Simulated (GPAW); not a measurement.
# NiH in GPAW: convergence with basis set

Input of the first run (basis set lcao:sz(dzp)); the others differ in this setting and in those tied to it:

Contents of run.py:

```python
from ase import Atoms
from ase.dft.bandgap import bandgap
from ase.io import write
from gpaw import GPAW

atoms = Atoms(['Ni', 'H'],
              cell=[[0.0, 1.8386712457, 1.8386712457],
                    [1.8386712457, 0.0, 1.8386712457],
                    [1.8386712457, 1.8386712457, 0.0]],
              scaled_positions=[[0.0, 0.0, 0.0],
                                [0.5, 0.5, 0.5]],
              pbc=True)
atoms.set_initial_magnetic_moments([1.0, 0.0])

calc = GPAW(mode='lcao',
            h=0.16,
            basis='sz(dzp)',
            xc='PBE',
            kpts={'size': (9, 9, 9), 'gamma': True},
            occupations={'name': 'fermi-dirac', 'width': 0.05},
            convergence={'density': 1e-05, 'energy': 1e-05},
            maxiter=100,
            txt='gpaw.txt')
atoms.calc = calc
energy = atoms.get_potential_energy()
forces = atoms.get_forces()
calc.write('gs.gpw')
write('result.traj', atoms)
print(f'Energy: {energy:.6f} eV')
print('Forces (eV/A):')
print(forces.round(4))
print('Moments:', calc.get_magnetic_moments().round(3))
print('Fermi level:', round(calc.get_fermi_level(), 4), 'eV')
print(f'Gap: {bandgap(calc)[0]:.4f} eV, direct: {bandgap(calc, direct=True)[0]:.4f} eV')
```

Potentials or basis: GPAW PAW data sets (gpaw-data 1.2.1), lcao:sz(dzp).

The run is started by

```console
$ OMP_NUM_THREADS=1 python run.py
```

The cell comes from a database or a generator and needn't be the stable form of this composition.

Hardware: 1 thread of Arm Neoverse V1 (shared host).

```tsv
basis set	energy less the tightest run, at zero smearing (meV/atom)	SCF cycles	CPU time (s)	peak memory (GiB)
lcao:sz(dzp)	643.61	11	230	0.15
lcao:szp(dzp)	373.79	11	420	0.17
lcao:dz(dzp)	286.79	11	350	0.19
lcao:dzp	244.13	11	570	0.21
fd	-16.21	11	38	0.19
pw	0.00	11	15	0.14
```

Not settled before the last step: the energy (to 1 meV/atom). The tightest run that finished is the yardstick and may itself not be fully converged.
